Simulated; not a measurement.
AlRh: the effect of functional

AlRh:

```
CELL_PARAMETERS angstrom
2.99704 0.00000 0.00000
0.00000 2.99704 0.00000
0.00000 0.00000 2.99704
ATOMIC_POSITIONS crystal
Rh 0.50000 0.50000 0.50000
Al 0.00000 0.00000 0.00000
```

The cell comes from a database or a generator and needn't be the stable form of this composition.

The cell isn't the ideal one: volume scaled by 1.02.

Alike in all runs:

```yaml
Program: an electronic-structure code
Task: single point
Potentials_or_basis: all-electron LAPW, scalar-relativistic
Cutoff: 242 eV (chosen from the basis error)
Basis_error_allowed: 0.001 eV/atom
k_mesh: 9 × 9 × 9
Occupations: fermi-dirac, width 0.05 eV
Spin: no spin polarisation
```

Q: One run gave: pressure -3.9 GPa. Which functional did it use?
A. PBEsol
B. LDA
C. r2SCAN

A: C.

```tsv
functional	pressure (GPa)
LDA	-9.9
PBEsol	-5.1
r2SCAN	-3.9
```

Wall-clock times with 2 atoms in the input: LDA single point, 6.3 s; PBEsol single point, 9 s; r2SCAN single point, 11 s. They ran on one thread of Intel Xeon at 2.7 GHz. Each time covers all that its run computed. The hosts were shared, and the program was a development build.
